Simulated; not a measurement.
A plane-wave DFT run (scalar-relativistic PAW potentials unless the input names others): input and command.

```yaml
crystal:
  lattice:
    - [6.1580142342, 0.0, 0.0]
    - [0.0, 6.1580142342, 0.0]
    - [0.0, 0.0, 5.7531060321]
  atoms:
    - { symbol: Cs, position: [0.5140978436, 0.5179877855, 0.3986180643] }
    - { symbol: Pb, position: [-0.0035244609, -0.0044969464, 0.0253454839] }
    - { symbol: I, position: [-0.0035244609, 0.4955030536, 0.0253454839] }
    - { symbol: I, position: [0.4964755391, -0.0044969464, 0.0253454839] }
    - { symbol: Br, position: [-0.0035244609, -0.0044969464, 0.5253454839] }
basis:
  ecutwfc: 420
kpoints:
  mp_grid: { grid: [4, 4, 6] }
hamiltonian:
  xc: lda
scf:
  occupations: { method: fermi_dirac, width: 0.3 }
  n_extra_bands: 0
  max_iter: 50
output:
  forces: true
  eigenvalues: true
  stress: true
```

```bash
dft run input.yaml --threads 1 --pin off --max-ram 2560MiB --backend cpu --events-out ev --progress --plain --runs-dir out
```

Q: What will the program do with this input?

A: The program refuses it, because of too few bands (scf.n_extra_bands: not typed → 0). Also changed, but not at fault: scf.occupations: {"method": "gaussian", "width": 0.05} → {"method": "fermi_dirac", "width": 0.3}. With the sound run's settings it is accepted.

Abridged log:
```
Error: inconsistent input (scf.n_extra_bands, scf.occupations.method): n_bands = 32 leaves no empty band above the 32 bands per channel that the deck's 64 electrons occupy, and the occupations search for the Fermi level (a smearing at a finite width, or tetrahedra): a level found among occupied bands alone can fill a metal as an insulator; raise scf.n_extra_bands until at least 33 bands are solved (omitted, it auto-derives to 44) (see scf.n_extra_bands in the input reference)
```

Cost: 1 run of about 0.0077 core-minutes, on Intel Xeon Platinum 8175M (Skylake/Cascade Lake) (shared hosts).